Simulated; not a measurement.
Crystal: CaC2.

```
Ca C
1.0
     1.94440    1.12260    3.95387
    -1.94440    1.12260    3.95387
     0.00000   -2.24520    3.95387
Ca C
1 2
Direct
  0.00000 0.00000 0.00000
  0.44709 0.44709 0.44709
  0.55292 0.55292 0.55292
```

The cell comes from a database or a generator and needn't be the stable form of this composition.

Base run:

| Quantity | Value |
| --- | --- |
| Program | unnamed code |
| Functional | PBE0 |
| Potentials or basis | built-in PAW |
| Cutoff | 420 eV |
| Density cutoff | 1680 eV |
| k mesh | 5 × 5 × 5 |
| Occupations | fermi-dirac, width 0.05 eV |
| Spin | no spin polarisation |

Its results: band gap on the k mesh 5.21 eV, indirect (least direct gap 5.89 eV); largest force 1.064 eV/Å.

Question: The run is repeated on the same cell with these changes: functional from PBE0 to HSE06. What comes out?

Answer: Band gap on the k mesh 4.45 eV, indirect (least direct gap 5.14 eV); largest force 1.032 eV/Å.

Caveats: odd divisions of the mesh miss points on the zone boundary, where band edges often lie, so the gap on the mesh can be too wide; the PAW data sets come from PBE, with cores solved anew for the run's functional, which leaves a small shift of forces and pressure; forces of over 1 eV/Å show positions far from the minimum, so gaps and moduli don't describe the material at rest; the density of states is complete only up to the lowest level of the last band computed.

A k mesh can miss the band edges.

Not every run made on this cell is shown here.

Timing: of two timed runs behind this (inputs of 3 atoms), the shorter took 20 s of wall time and the longer 21 s, on 2 threads of Arm Neoverse V1. Launch command: `dft run input.yaml --threads 2 --pin off --max-ram 5632MiB --backend cpu --events-out ev --progress --plain --runs-dir out`. The hosts were shared, and the program was a development build.
